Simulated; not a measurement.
All numbers below come from an electronic-structure code, DFT PBE, scalar-relativistic, plane waves, PAW. All cells share a 420 eV cutoff and Γ-centred k meshes spaced at most about 0.3 Å⁻¹ (about 0.25 or finer for metals, 2π included). No spin polarisation.

Temperature and zero-point effects are left out.

Two relaxed structures of Zn3TeO6:

A.

```yaml
crystal:
  lattice:
    - [0.00000, 3.91189, 3.91189]
    - [3.91189, 0.00000, 3.91189]
    - [3.91189, 3.91189, 0.00000]
  atoms:
    - { symbol: Zn, position: [0.25000, 0.25000, 0.25000] }
    - { symbol: Zn, position: [0.75000, 0.75000, 0.75000] }
    - { symbol: Zn, position: [0.50000, 0.50000, 0.50000] }
    - { symbol: Te, position: [0.00000, 0.00000, 0.00000] }
    - { symbol: O, position: [0.24438, 0.24438, 0.75562] }
    - { symbol: O, position: [0.24438, 0.75562, 0.75562] }
    - { symbol: O, position: [0.75562, 0.75562, 0.24438] }
    - { symbol: O, position: [0.24438, 0.75562, 0.24438] }
    - { symbol: O, position: [0.75562, 0.24438, 0.75562] }
    - { symbol: O, position: [0.75562, 0.24438, 0.24438] }
```

B.

```yaml
crystal:
  lattice:
    - [7.55585, -4.48316, 0.00000]
    - [7.55585, 4.48316, 0.00000]
    - [-0.51304, 0.00000, 10.51803]
  atoms:
    - { symbol: Zn, position: [0.79809, 0.20192, 0.25000] }
    - { symbol: Zn, position: [0.20192, 0.79809, 0.75000] }
    - { symbol: Zn, position: [0.37886, 0.67734, 0.05227] }
    - { symbol: Zn, position: [0.32266, 0.62114, 0.44773] }
    - { symbol: Zn, position: [0.62114, 0.32266, 0.94773] }
    - { symbol: Zn, position: [0.67734, 0.37886, 0.55227] }
    - { symbol: Zn, position: [0.00152, 0.72801, 0.24267] }
    - { symbol: Zn, position: [0.27199, 0.99848, 0.25733] }
    - { symbol: Zn, position: [0.99848, 0.27199, 0.75733] }
    - { symbol: Zn, position: [0.72801, 0.00152, 0.74267] }
    - { symbol: Zn, position: [0.06477, 0.34297, 0.42509] }
    - { symbol: Zn, position: [0.65703, 0.93523, 0.07491] }
    - { symbol: Zn, position: [0.93523, 0.65703, 0.57491] }
    - { symbol: Zn, position: [0.34297, 0.06477, 0.92509] }
    - { symbol: Zn, position: [0.90029, 0.42393, 0.05892] }
    - { symbol: Zn, position: [0.57607, 0.09971, 0.44108] }
    - { symbol: Zn, position: [0.09971, 0.57607, 0.94108] }
    - { symbol: Zn, position: [0.42393, 0.90029, 0.55892] }
    - { symbol: Te, position: [0.00000, 0.00000, 0.00000] }
    - { symbol: Te, position: [0.00000, 0.00000, 0.50000] }
    - { symbol: Te, position: [0.66591, 0.66292, 0.30565] }
    - { symbol: Te, position: [0.33709, 0.33409, 0.19435] }
    - { symbol: Te, position: [0.33409, 0.33709, 0.69435] }
    - { symbol: Te, position: [0.66292, 0.66591, 0.80565] }
    - { symbol: O, position: [0.08888, 0.76806, 0.07131] }
    - { symbol: O, position: [0.23194, 0.91112, 0.42869] }
    - { symbol: O, position: [0.91112, 0.23194, 0.92869] }
    - { symbol: O, position: [0.76806, 0.08888, 0.57131] }
    - { symbol: O, position: [0.42657, 0.43108, 0.07349] }
    - { symbol: O, position: [0.56892, 0.57343, 0.42651] }
    - { symbol: O, position: [0.57343, 0.56892, 0.92651] }
    - { symbol: O, position: [0.43108, 0.42657, 0.57349] }
    - { symbol: O, position: [0.23029, 0.54804, 0.29965] }
    - { symbol: O, position: [0.45196, 0.76971, 0.20035] }
    - { symbol: O, position: [0.76971, 0.45196, 0.70035] }
    - { symbol: O, position: [0.54804, 0.23029, 0.79965] }
    - { symbol: O, position: [0.12112, 0.43120, 0.09384] }
    - { symbol: O, position: [0.56880, 0.87888, 0.40616] }
    - { symbol: O, position: [0.75927, 0.44457, 0.20442] }
    - { symbol: O, position: [0.87888, 0.56880, 0.90616] }
    - { symbol: O, position: [0.77733, 0.74257, 0.18367] }
    - { symbol: O, position: [0.25743, 0.22267, 0.31633] }
    - { symbol: O, position: [0.22267, 0.25743, 0.81633] }
    - { symbol: O, position: [0.74257, 0.77733, 0.68367] }
    - { symbol: O, position: [0.88605, 0.58634, 0.40132] }
    - { symbol: O, position: [0.41367, 0.11395, 0.09868] }
    - { symbol: O, position: [0.11395, 0.41367, 0.59868] }
    - { symbol: O, position: [0.58634, 0.88605, 0.90132] }
    - { symbol: O, position: [0.09322, 0.04675, 0.65814] }
    - { symbol: O, position: [0.95325, 0.90678, 0.84186] }
    - { symbol: O, position: [0.90678, 0.95325, 0.34186] }
    - { symbol: O, position: [0.04675, 0.09322, 0.15814] }
    - { symbol: O, position: [0.23802, 0.90925, 0.94078] }
    - { symbol: O, position: [0.09075, 0.76198, 0.55922] }
    - { symbol: O, position: [0.76198, 0.09075, 0.05922] }
    - { symbol: O, position: [0.90925, 0.23802, 0.44078] }
    - { symbol: O, position: [0.44457, 0.75927, 0.70442] }
    - { symbol: O, position: [0.24073, 0.55543, 0.79558] }
    - { symbol: O, position: [0.55543, 0.24073, 0.29558] }
    - { symbol: O, position: [0.43120, 0.12112, 0.59384] }
```

Question: Which is lower in energy, and by how much?

Answer: B is lower, by 0.62 eV/atom. A has space group Fm-3m (No. 225), 12.0 Å³/atom and no gap on its mesh; B has space group C2/c (No. 15), 11.9 Å³/atom and a gap of 1.09 eV. Counting O atoms around Te and Zn (those within 1.25 times the shortest such distance or 1.15 times the sum of covalent radii; the shortest distance is added where it is long for a bond; a slash parts the counts of unlike sites), A has Zn 6/12 from 2.8 Å, Te 6 and B has Zn 4/5/6, Te 6. In A, Zn on a site of symmetry -43m has 12 O at 2.77 Å (long contacts); Te is surrounded by 6 O at 1.91 Å; around O lie 1 Te at 1.91 Å, 1 Zn at 2.00 Å, 8 O at 2.70–2.83 Å and 4 Zn at 2.77 Å; 1 more site not described. In B, Zn on a site of symmetry 2 has 6 O at 2.07–2.27 Å; around Te on a site of symmetry -1 lie 6 O at 1.94–1.97 Å; O on its first site has 1 Te at 1.97 Å, 2 Zn at 2.10 Å and 1 Zn at 2.29 Å; 13 more sites not described. Origin: A, invented; B, reached from a Materials Project cell.

Spin–orbit coupling, which can matter for Te, is left out. Kohn–Sham gaps at this level usually fall short of measured ones. The missing spin–orbit coupling can work the other way here. Cells relaxed within their symmetry can be saddle points.

B's preference is a matter of how well the structure fits Zn, not of packing density, since the two volumes are nearly equal. A is an ordered double perovskite that places Zn²⁺ on the large twelve-fold site, where its closest oxygens lie at 2.77 Å, far beyond a normal Zn–O bond. That cation is severely underbonded, while the octahedral Zn–O contacts of 2.00 Å are short beside the 2.07–2.27 Å of the six-coordinate site described in B. The monoclinic framework keeps TeO₆ octahedra but gives Zn four to six oxygen neighbours, which suits a small d¹⁰ ion with no ligand-field preference for the octahedron.

The missing gap in A is unexpected for formally closed-shell Zn²⁺ and Te⁶⁺. It probably reflects poorly stabilised O 2p states rising towards low-lying cation s states, rather than a partly filled d shell. The comparison rules out A as a competitor to B, but does not establish B's stability against other polymorphs or decomposition into the binary oxides.
